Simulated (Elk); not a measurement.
A run of Elk 11.2.3 (patched build):

File elk.in:

```
tasks
  0
  33
  43
  53

xctype
  22

rgkmax
  10.0

gmaxvr
  20.0

lmaxapw
  10

lmaxo
  10

nrmtscf
  1.5

nxlo
  2

lorbcnd
  .true.

nempty
  8

epspot
  1e-06

epsengy
  1e-05

maxscl
  120

stype
  3

swidth
  0.001837466

tforce
  .true.

plot3d
  0 0 0
  1 0 0
  0 1 0
  0 0 1
  22 22 35

tshift
  .false.

sppath
  './'

avec
  8.14401123443 0.00000000000 0.00000000000
  -4.07200561722 7.05292061771 0.00000000000
  0.00000000000 0.00000000000 12.86482690436

atoms
  3
  'Bi.in'
  1
  0.0000000000 0.0000000000 0.0061479500   0.000 0.000 0.000
  'Te.in'
  1
  0.3333333333 0.6666666667 0.2609319900   0.000 0.000 0.000
  'Br.in'
  1
  0.6666666667 0.3333333333 0.7329200600   0.000 0.000 0.000

ngridk
  7 7 4
```

Contents of Bi.in:

```
 'Bi'                                       : spsymb
 'bismuth'                                  : spname
  -83.0000                                  : spzn
   380947.9285                              : spmass
  0.219529E-06    2.7900    49.7254    700    : rminsp, rmt, rmaxsp, nrmt
  24                                        : nstsp
   1   0   1   2.00000  T                   : nsp, lsp, ksp, occsp, spcore
   2   0   1   2.00000  T
   2   1   1   2.00000  T
   2   1   2   4.00000  T
   3   0   1   2.00000  T
   3   1   1   2.00000  T
   3   1   2   4.00000  T
   3   2   2   4.00000  T
   3   2   3   6.00000  T
   4   0   1   2.00000  T
   4   1   1   2.00000  T
   4   1   2   4.00000  T
   4   2   2   4.00000  T
   4   2   3   6.00000  T
   4   3   3   6.00000  T
   4   3   4   8.00000  T
   5   0   1   2.00000  T
   5   1   1   2.00000  T
   5   1   2   4.00000  T
   5   2   2   4.00000  F
   5   2   3   6.00000  F
   6   0   1   2.00000  F
   6   1   1   1.00000  F
   6   1   2   2.00000  F
   1                                        : apword
    0.1500   0  F                           : apwe0, apwdm, apwve
   0                                        : nlx
   5                                        : nlorb
   0   2                                    : lorbl, lorbord
    0.1500   0  F                           : lorbe0, lorbdm, lorbve
    0.1500   1  F
   1   2                                    : lorbl, lorbord
    0.1500   0  F                           : lorbe0, lorbdm, lorbve
    0.1500   1  F
   2   2                                    : lorbl, lorbord
    0.1500   0  F                           : lorbe0, lorbdm, lorbve
    0.1500   1  F
   2   2                                    : lorbl, lorbord
    0.1500   0  F                           : lorbe0, lorbdm, lorbve
   -0.9498   0  T
   0   2                                    : lorbl, lorbord
    0.1500   0  F                           : lorbe0, lorbdm, lorbve
   -0.5393   0  T
```

File Te.in:

```
 'Te'                                       : spsymb
 'tellurium'                                : spname
  -52.0000                                  : spzn
   232600.5708                              : spmass
  0.277350E-06    2.5900    40.9670    600    : rminsp, rmt, rmaxsp, nrmt
  17                                        : nstsp
   1   0   1   2.00000  T                   : nsp, lsp, ksp, occsp, spcore
   2   0   1   2.00000  T
   2   1   1   2.00000  T
   2   1   2   4.00000  T
   3   0   1   2.00000  T
   3   1   1   2.00000  T
   3   1   2   4.00000  T
   3   2   2   4.00000  T
   3   2   3   6.00000  T
   4   0   1   2.00000  T
   4   1   1   2.00000  T
   4   1   2   4.00000  T
   4   2   2   4.00000  F
   4   2   3   6.00000  F
   5   0   1   2.00000  F
   5   1   1   2.00000  F
   5   1   2   2.00000  F
   1                                        : apword
    0.1500   0  F                           : apwe0, apwdm, apwve
   0                                        : nlx
   5                                        : nlorb
   0   2                                    : lorbl, lorbord
    0.1500   0  F                           : lorbe0, lorbdm, lorbve
    0.1500   1  F
   1   2                                    : lorbl, lorbord
    0.1500   0  F                           : lorbe0, lorbdm, lorbve
    0.1500   1  F
   2   2                                    : lorbl, lorbord
    0.1500   0  F                           : lorbe0, lorbdm, lorbve
    0.1500   1  F
   2   2                                    : lorbl, lorbord
    0.1500   0  F                           : lorbe0, lorbdm, lorbve
   -1.5022   0  T
   0   2                                    : lorbl, lorbord
    0.1500   0  F                           : lorbe0, lorbdm, lorbve
   -0.5594   0  T
```

File Br.in:

```
 'Br'                                       : spsymb
 'bromine'                                  : spname
  -35.0000                                  : spzn
   145656.0816                              : spmass
  0.338062E-06    2.3900    34.9262    500    : rminsp, rmt, rmaxsp, nrmt
  12                                        : nstsp
   1   0   1   2.00000  T                   : nsp, lsp, ksp, occsp, spcore
   2   0   1   2.00000  T
   2   1   1   2.00000  T
   2   1   2   4.00000  T
   3   0   1   2.00000  T
   3   1   1   2.00000  T
   3   1   2   4.00000  T
   3   2   2   4.00000  F
   3   2   3   6.00000  F
   4   0   1   2.00000  F
   4   1   1   2.00000  F
   4   1   2   3.00000  F
   1                                        : apword
    0.1500   0  F                           : apwe0, apwdm, apwve
   0                                        : nlx
   5                                        : nlorb
   0   2                                    : lorbl, lorbord
    0.1500   0  F                           : lorbe0, lorbdm, lorbve
    0.1500   1  F
   1   2                                    : lorbl, lorbord
    0.1500   0  F                           : lorbe0, lorbdm, lorbve
    0.1500   1  F
   2   2                                    : lorbl, lorbord
    0.1500   0  F                           : lorbe0, lorbdm, lorbve
    0.1500   1  F
   2   2                                    : lorbl, lorbord
    0.1500   0  F                           : lorbe0, lorbdm, lorbve
   -2.4430   0  T
   0   2                                    : lorbl, lorbord
    0.1500   0  F                           : lorbe0, lorbdm, lorbve
   -0.7453   0  T
```

Potentials or basis: APW+lo converged.

Launch:

```console
$ OMP_NUM_THREADS=8 elk
```

Hardware: 8 threads of AMD EPYC 9R45 96-Core Processor (Zen 5) (shared host).

**Question.** How long does it take, and how much memory?

**Answer.** Run time: 120 s on 8 threads of AMD EPYC 9R45 96-Core Processor (Zen 5), on a shared host, peak memory 1.1 GiB. Counts: scf iterations 18, k points 48, basis 1167.
